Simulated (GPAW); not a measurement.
# HfZrC2 (P4/mmm) in GPAW: convergence with k mesh

Aim: find how far k mesh must go before the results for HfZrC2 settle, at PBE. This setting moves, with any that are tied to it; all else stays.

Everything below comes from runs of GPAW 26.7.0. Logs are shortened: lines on timing, memory, paths and dates and some standing lists are left out, and cuts for length are marked. The log counts tension as positive stress, the text compression.

## 1. The crystal as given

It takes space group P4/mmm (No. 123, tetragonal). The conventional cell has a = 3.306 Å, b = 3.306 Å, c = 4.668 Å, α = 90.00°, β = 90.00°, γ = 90.00°. Around Hf (site symmetry 4/mmm) lie 6 C at 2.33 to 2.34 Å. Zr (site symmetry 4/mmm) is surrounded by 6 C at 2.33 to 2.34 Å. C (site symmetry 4/mmm) is surrounded by 2 Zr at 2.33 Å and 4 Hf at 2.34 Å. Around C (site symmetry 4/mmm) lie 2 Hf at 2.33 Å and 4 Zr at 2.34 Å.

The cell comes from a database or a generator and needn't be the stable form of this composition.

## 2. With k mesh 2 × 2 × 2

Input file run.py:

```python
from ase.dft.bandgap import bandgap
from ase.io import read, write
from ase.units import GPa
from gpaw import GPAW, PW

atoms = read('POSCAR')

calc = GPAW(mode=PW(800),
            xc='PBE',
            kpts={'size': (2, 2, 2), 'gamma': True},
            occupations={'name': 'fermi-dirac', 'width': 0.05},
            nbands=31,
            convergence={'density': 1e-05, 'energy': 1e-05},
            maxiter=100,
            txt='gpaw.txt')
atoms.calc = calc
energy = atoms.get_potential_energy()
forces = atoms.get_forces()
stress = atoms.get_stress()
calc.write('gs.gpw')
write('result.traj', atoms)
print(f'Energy: {energy:.6f} eV')
print('Forces (eV/A):')
print(forces.round(4))
print('Stress (GPa):', (stress / GPa).round(3))
print('Fermi level:', round(calc.get_fermi_level(), 4), 'eV')
print(f'Gap: {bandgap(calc)[0]:.4f} eV, direct: {bandgap(calc, direct=True)[0]:.4f} eV')
```

Input file POSCAR:

```
HfZrC2
1.0
    3.3062983200      0.0000000000      0.0000000000
    0.0000000000      3.3062983200      0.0000000000
    0.0000000000      0.0000000000      4.6678928000
Hf Zr C
1 1 2
Direct
    0.0000000000      0.0000000000      0.0000000000
    0.5000000000      0.5000000000      0.5000000000
    0.5000000000      0.5000000000      0.0000000000
    0.0000000000      0.0000000000      0.5000000000
```

Potentials or basis: GPAW PAW data sets (gpaw-data 1.2.1), pw.

On the command line:

```console
$ OMP_NUM_THREADS=1 python run.py
```

Run time: 12 s. Hardware: 1 thread of Intel Xeon Platinum 8488C (Sapphire Rapids), shared host; peak memory 0.19 GiB.

Results:

* Free energy: -35.9275 eV
* Pressure: 1.1 GPa
* Band gap on the k mesh: none (metal or under the smearing width)

## 3. With k mesh 3 × 3 × 2

run.py: that of step 2 with these lines changed.

```diff
@@ -9,3 +9,3 @@
             xc='PBE',
-            kpts={'size': (2, 2, 2), 'gamma': True},
+            kpts={'size': (3, 3, 2), 'gamma': True},
             occupations={'name': 'fermi-dirac', 'width': 0.05},
```

POSCAR is that of step 2.

Potentials or basis: GPAW PAW data sets (gpaw-data 1.2.1), pw.

On the command line:

```console
$ OMP_NUM_THREADS=1 python run.py
```

Wall time 10 s (1 thread of Intel Xeon Platinum 8488C (Sapphire Rapids), shared host); peak memory 0.19 GiB.

Results:

```
Free energy            : -36.7726 eV
Pressure               : -0.2 GPa
Band gap on the k mesh : none (metal or under the smearing width)
```

## 4. With k mesh 4 × 4 × 3

run.py: that of step 3 with these lines changed.

```diff
@@ -9,3 +9,3 @@
             xc='PBE',
-            kpts={'size': (3, 3, 2), 'gamma': True},
+            kpts={'size': (4, 4, 3), 'gamma': True},
             occupations={'name': 'fermi-dirac', 'width': 0.05},
```

POSCAR is that of step 3.

On the command line:

```console
$ OMP_NUM_THREADS=1 python run.py
```

Wall time 16 s (1 thread of Intel Xeon Platinum 8488C (Sapphire Rapids), shared host); peak memory 0.2 GiB.

Results:

* Free energy: -36.9901 eV
* Pressure: 0.3 GPa
* Band gap on the k mesh: none (metal or under the smearing width)

## 5. With k mesh 5 × 5 × 4

run.py: that of step 4 with these lines changed.

```diff
@@ -9,3 +9,3 @@
             xc='PBE',
-            kpts={'size': (4, 4, 3), 'gamma': True},
+            kpts={'size': (5, 5, 4), 'gamma': True},
             occupations={'name': 'fermi-dirac', 'width': 0.05},
```

POSCAR is that of step 4.

On the command line:

```console
$ OMP_NUM_THREADS=1 python run.py
```

It took 23 s on 1 thread of Intel Xeon Platinum 8488C (Sapphire Rapids), shared host; peak memory 0.21 GiB.

Results (log left out):

| Item | Value |
| --- | --- |
| Free energy | -36.9819 eV |
| Pressure | 0.9 GPa |
| Band gap on the k mesh | none (metal or under the smearing width) |

## 6. With k mesh 6 × 6 × 5

run.py: that of step 5 with these lines changed.

```diff
@@ -9,3 +9,3 @@
             xc='PBE',
-            kpts={'size': (5, 5, 4), 'gamma': True},
+            kpts={'size': (6, 6, 5), 'gamma': True},
             occupations={'name': 'fermi-dirac', 'width': 0.05},
```

POSCAR is that of step 5.

Potentials or basis: GPAW PAW data sets (gpaw-data 1.2.1), pw.

On the command line:

```console
$ OMP_NUM_THREADS=1 python run.py
```

Run time: 34 s. Hardware: 1 thread of Intel Xeon Platinum 8488C (Sapphire Rapids), shared host; peak memory 0.22 GiB.

The run converged. Its results:

- Free energy: -36.9912 eV
- Pressure: 1.0 GPa
- Band gap on the k mesh: none (metal or under the smearing width)

## 7. With k mesh 7 × 7 × 5

run.py: that of step 6 with these lines changed.

```diff
@@ -9,3 +9,3 @@
             xc='PBE',
-            kpts={'size': (6, 6, 5), 'gamma': True},
+            kpts={'size': (7, 7, 5), 'gamma': True},
             occupations={'name': 'fermi-dirac', 'width': 0.05},
```

POSCAR is that of step 6.

On the command line:

```console
$ OMP_NUM_THREADS=1 python run.py
```

Wall time 34 s (1 thread of Intel Xeon Platinum 8488C (Sapphire Rapids), shared host); peak memory 0.23 GiB.

Results (log left out):

```yaml
Free_energy: -36.9912 eV
Pressure: 0.9 GPa
Band_gap_on_the_k_mesh: none (metal or under the smearing width)
```

## 8. With k mesh 9 × 9 × 6

run.py: that of step 7 with these lines changed.

```diff
@@ -9,3 +9,3 @@
             xc='PBE',
-            kpts={'size': (7, 7, 5), 'gamma': True},
+            kpts={'size': (9, 9, 6), 'gamma': True},
             occupations={'name': 'fermi-dirac', 'width': 0.05},
```

POSCAR is that of step 7.

On the command line:

```console
$ OMP_NUM_THREADS=1 python run.py
```

Run time: 62 s. Hardware: 1 thread of Intel Xeon Platinum 8488C (Sapphire Rapids), shared host; peak memory 0.28 GiB.

The run converged. Its results:

- Free energy: -36.9877 eV
- Pressure: 1.0 GPa
- Band gap on the k mesh: none (metal or under the smearing width)

## 9. With k mesh 11 × 11 × 8

run.py: that of step 8 with these lines changed.

```diff
@@ -9,3 +9,3 @@
             xc='PBE',
-            kpts={'size': (9, 9, 6), 'gamma': True},
+            kpts={'size': (11, 11, 8), 'gamma': True},
             occupations={'name': 'fermi-dirac', 'width': 0.05},
```

POSCAR is that of step 8.

Potentials or basis: GPAW PAW data sets (gpaw-data 1.2.1), pw.

On the command line:

```console
$ OMP_NUM_THREADS=1 python run.py
```

gpaw.txt:

```text
__  _  _
 | _ |_)|_||  |
 |__||  | ||/\| - 26.7.0

Input parameters:
  mode=PW(ecut=800.0),
  convergence={'density': 1e-05, 'energy': 1e-05},
  kpts=MonkhorstPack(size=(11, 11, 8), gamma=True),
  maxiter=100,
  nbands=31,
  occupations=Occupations(name='fermi-dirac', width=0.05),
  xc=XC(name='PBE')

Diagonalizing LCAO Hamiltonian
Converting LCAO to pw mode
   .-------.
  /|       |
 * |       |
 | |       |
 | |  Zr   |
 C |       |
 | .-------.
 |/   C   /
 Hf------*

Atoms  # Å, Bohr magnetons
|   | symbol |        x |        y |        z |    initial magnetic moments |
|---|--------|----------|----------|----------|-----------------------------|
| 0 |     Hf | 0.000000 | 0.000000 | 0.000000 | ( 0.0000,  0.0000,  0.0000) |
| 1 |     Zr | 1.653149 | 1.653149 | 2.333946 | ( 0.0000,  0.0000,  0.0000) |
| 2 |      C | 1.653149 | 1.653149 | 0.000000 | ( 0.0000,  0.0000,  0.0000) |
| 3 |      C | 0.000000 | 0.000000 | 2.333946 | ( 0.0000,  0.0000,  0.0000) |

Unit cell  # Å
| periodic |        x |        y |        z |  lengths |    angles |
|----------|----------|----------|----------|----------|-----------|
|      yes | 3.306298 | 0.000000 | 0.000000 | 3.306298 | 90.000000 |
|      yes | 0.000000 | 3.306298 | 0.000000 | 3.306298 | 90.000000 |
|      yes | 0.000000 | 0.000000 | 4.667893 | 4.667893 | 90.000000 |

Number of symmetries: 16
Symmetry operations  # r_c * U_cc + t_c -> r_c
|    | kind |            matrix            |
|----|------|------------------------------|
|  0 |  E   |  1, 0, 0,  0, 1, 0,  0, 0, 1 |
|  1 |  σ   |  1, 0, 0,  0, 1, 0,  0, 0,-1 |
|  2 |  σ   |  1, 0, 0,  0,-1, 0,  0, 0, 1 |
|  3 |  C2  |  1, 0, 0,  0,-1, 0,  0, 0,-1 |
|  4 |  σ   |  0, 1, 0,  1, 0, 0,  0, 0, 1 |
|  5 |  C2  |  0, 1, 0,  1, 0, 0,  0, 0,-1 |
|  6 |  C4  |  0, 1, 0, -1, 0, 0,  0, 0, 1 |
|  7 |  S4  |  0, 1, 0, -1, 0, 0,  0, 0,-1 |
|  8 |  C4  |  0,-1, 0,  1, 0, 0,  0, 0, 1 |
|  9 |  S4  |  0,-1, 0,  1, 0, 0,  0, 0,-1 |
| 10 |  σ   |  0,-1, 0, -1, 0, 0,  0, 0, 1 |
| 11 |  C2  |  0,-1, 0, -1, 0, 0,  0, 0,-1 |
| 12 |  σ   | -1, 0, 0,  0, 1, 0,  0, 0, 1 |
| 13 |  C2  | -1, 0, 0,  0, 1, 0,  0, 0,-1 |
| 14 |  C2  | -1, 0, 0,  0,-1, 0,  0, 0, 1 |
| 15 |  i   | -1, 0, 0,  0,-1, 0,  0, 0,-1 |

BZ-sampling:
  Number of BZ points: 968
  Number of IBZ points: 105

  Monkhorst-Pack size: [11, 11, 8]
  Monkhorst-Pack shift: [0.0, 0.0, 0.0625]

K-points  # in reciprocal-cell coordinates
|     |                                coordinates |     weight |
|-----|--------------------------------------------|------------|
|   0 | (  0.00000000,   0.00000000,   0.00000000) | 0.00103306 |
|   1 | (  0.00000000,   0.00000000,   0.12500000) | 0.00206612 |
|   2 | (  0.00000000,   0.00000000,   0.25000000) | 0.00206612 |
|   3 | (  0.00000000,   0.00000000,   0.37500000) | 0.00206612 |
|   4 | (  0.00000000,   0.00000000,   0.50000000) | 0.00103306 |
|   5 | (  0.09090909,   0.00000000,   0.00000000) | 0.00413223 |
|   6 | (  0.09090909,   0.00000000,   0.12500000) | 0.00826446 |
|   7 | (  0.09090909,   0.00000000,   0.25000000) | 0.00826446 |
|   8 | (  0.09090909,   0.00000000,   0.37500000) | 0.00826446 |
|   9 | (  0.09090909,   0.00000000,   0.50000000) | 0.00413223 |
| ... |                                            |            |
| 104 | (  0.45454545,   0.45454545,   0.50000000) | 0.00413223 |

Plane wave coefficients: 2653
Cutoff: 800.0 eV

Spin-components: 1 (collinear spins)
Bands:           31
Projectors:      22
Spin-degeneracy: 2
Datatype:        complex128

Parallelization:
  kpt:    1
  domain: 1
  band:   1

Density:
  Valence electrons: 32.0
  Components: 1
  Grid points: [24 24 32]
  Charge: 0.0  # |e|

Potential:
  Grid points: [24 24 32]

species:
  Hf:
    name:    Hafnium
    Z:       72.0
    valence: 12
    core:    60
    charge:  0.0  # [|e|]
    compensation charges:
      type: gauss
      rc: 0.41  # [Å]
      lmax: 2
    cutoffs:
      filter: 2.36  # [Å]
      core: 4.02  # [Å]
    projectors
    | kind |    occ | energy [eV] | rcut [Å] |
    |------|--------|-------------|----------|
    |   5s |  2.000 |     -66.831 |    1.397 |
    |   6s |  2.000 |      -5.097 |    1.397 |
    |   5p |  6.000 |     -35.599 |    1.307 |
    |   6p |  0.000 |      -1.401 |    1.307 |
    |   5d |  2.000 |      -2.699 |    1.334 |
    |    d |        |      24.513 |    1.334 |

    Using partial waves for Hf as LCAO basis

  Zr:
    name:    Zirconium
    Z:       40.0
    valence: 12
    core:    28
    charge:  0.0  # [|e|]
    compensation charges:
      type: gauss
      rc: 0.40  # [Å]
      lmax: 2
    cutoffs:
      filter: 2.39  # [Å]
      core: 1.59  # [Å]
    projectors
    | kind |    occ | energy [eV] | rcut [Å] |
    |------|--------|-------------|----------|
    |   4s |  2.000 |     -54.478 |    1.323 |
    |   5s |  2.000 |      -4.438 |    1.323 |
    |   4p |  6.000 |     -32.467 |    1.334 |
    |   5p |  0.000 |      -1.470 |    1.334 |
    |   4d |  2.000 |      -3.600 |    1.244 |
    |    d |        |      23.611 |    1.244 |

    Using partial waves for Zr as LCAO basis

  C:
    name:    Carbon
    Z:       6.0
    valence: 4
    core:    2
    charge:  0.0  # [|e|]
    compensation charges:
      type: gauss
      rc: 0.20  # [Å]
      lmax: 2
    cutoffs:
      filter: 1.14  # [Å]
      core: 1.14  # [Å]
    projectors
    | kind |    occ | energy [eV] | rcut [Å] |
    |------|--------|-------------|----------|
    |   2s |  2.000 |     -13.751 |    0.635 |
    |   2p |  2.000 |      -5.284 |    0.635 |
    |    s |        |      13.461 |    0.635 |
    |    p |        |      21.927 |    0.635 |
    |    d |        |       0.000 |    0.635 |

    Using partial waves for C as LCAO basis

Reference energy: -509834.942742  # eV

eigensolver:
  PPCG
  Converge bands: occupied
  niter=2

density mixing:
  MSR1-Mixer
  Pratt-step length: 0.05
  Maximum mixing coefficient: 0.75
  Old densities: 10
  SVD Regularization: 0.005
  Good broyden scale: 1.0
  Trust region scale: 1.0
  Backstep threshold: 4.0
  History deletion threshold: 6.0
  Fourier metric: weight=20.0, sigma=0.015

occupation numbers:
  Fermi-Dirac:
    width: 0.0500  # eV

poisson solver:
  ecut: 6400.0  # eV

xc functional:
  name: PBE with 2 nearest neighbor stencil

convergence criteria:
- Maximum integral of absolute [dens]ity change: 1e-05 electrons / valence electron
- Maximum [total energy] change in last 3 cyles: 1e-05 eV / valence electron
- Maximum integral of absolute [eigenst]ate change: 4e-08 eV^2 / valence electron
maximum number of iterations: 100

SCF iterations
|iter     | |      energy | eigst |  dens |
|---------|-|-------------|-------|-------|
|iter:   1| |  -40.702568 | -0.01 |       |
|iter:   2| |  -39.506294 | -1.63 | -0.80 |
|iter:   3| |  -36.941491 | -1.00 | -0.88 |
|iter:   4| |  -36.962707 | -2.93 | -1.60 |
|iter:   5| |  -36.983756 | -2.97 | -1.80 |
|iter:   6| |  -36.980326 | -3.50 | -2.39 |
|iter:   7| |  -36.980185 | -4.81 | -3.02 |
|iter:   8| |  -36.980155c| -5.46 | -3.48 |
|iter:   9| |  -36.980156c| -7.10 | -3.96 |
|iter:  10| |  -36.980157c| -7.61c| -4.32 |
|iter:  11| |  -36.980157c| -9.09c| -5.57c|

Converged in 11 steps
Energy contributions relative to reference atoms: (reference = -509834.942742)

Energy contributions:
  Kinetic:          33.639006
  Coulomb:         -36.345873
  Zero:             -0.034194
  External:          0.000000
  Xc:              -34.236876
  Entropy:          -0.004437
  Spinorbit:         0.000000
  ----------------------------
  Free energy:     -36.982375
  Extrapolated:    -36.980157

dipole moment: (-18.559255, -18.559255, -26.200000)  # |e|*Ang

Fermi level: 10.771
Eigenvalues  # (at kpt = [0.000, 0.000, 0.000])
| band index |      eig [eV] | occ [0-2] |
|------------|---------------|-----------|
|          0 |       -50.215 |     2.000 |
|        ... |               |           |
|          6 |       -15.201 |     2.000 |
|          7 |       -15.201 |     2.000 |
|          8 |        -1.072 |     2.000 |
|          9 |         0.486 |     2.000 |
|         10 |         8.419 |     2.000 |
|         11 |         8.971 |     2.000 |
[... 8 lines left out ...]
|         20 |        13.779 |     0.000 |
|         21 |        13.832 |     0.000 |
|        ... |               |           |
|         30 |        28.842 |     0.000 |

No gap
No difference between direct/indirect transitions

Forces  # eV/Ang
|        x |        y |       z |
|----------|----------|---------|
|  0.00000 |  0.00000 | 0.00000 |  # Hf   0
| -0.00000 | -0.00000 | 0.00000 |  # Zr   1
|  0.00000 |  0.00000 | 0.00000 |  # C    2
| -0.00000 | -0.00000 | 0.00000 |  # C    3

Stress tensor  # eV/Ang^3
|         x |         y |         z |
|-----------|-----------|-----------|
| -0.004882 |  0.000000 |  0.000000 |
|  0.000000 | -0.004882 |  0.000000 |
|  0.000000 |  0.000000 | -0.008288 |

# Writing to gs.gpw (mode='')
```

Run time: 1.8 min. Hardware: 1 thread of Intel Xeon Platinum 8488C (Sapphire Rapids), shared host; peak memory 0.38 GiB.

Results:

| Property | Result |
| --- | --- |
| Free energy | -36.9824 eV |
| Pressure | 1.0 GPa |
| Band gap on the k mesh | none (metal or under the smearing width) |

## 10. Summary

| k mesh | energy less the tightest run, at zero smearing (meV/atom) | pressure (GPa) | SCF cycles | CPU time (s) | peak memory (GiB) |
| --- | --- | --- | --- | --- | --- |
| 2 × 2 × 2 | 268.75 | 1.11 | 14 | 12 | 0.19 |
| 3 × 3 × 2 | 55.68 | -0.20 | 11 | 10 | 0.19 |
| 4 × 4 × 3 | -1.30 | 0.25 | 11 | 16 | 0.2 |
| 5 × 5 × 4 | 1.09 | 0.93 | 12 | 23 | 0.21 |
| 6 × 6 × 5 | -2.18 | 0.96 | 11 | 34 | 0.22 |
| 7 × 7 × 5 | -1.94 | 0.93 | 11 | 34 | 0.23 |
| 9 × 9 × 6 | -1.42 | 0.97 | 11 | 62 | 0.28 |
| 11 × 11 × 8 | 0.00 | 0.96 | 11 | 110 | 0.38 |

Against the tightest run, the pressure stays within 0.1 GPa from 5 × 5 × 4 on. Not settled before the last step: the energy (to 1 meV/atom). Meshes of other sizes hit other points, so gaps and Fermi surfaces needn't settle smoothly. The tightest run that finished is the yardstick and may itself not be fully converged.
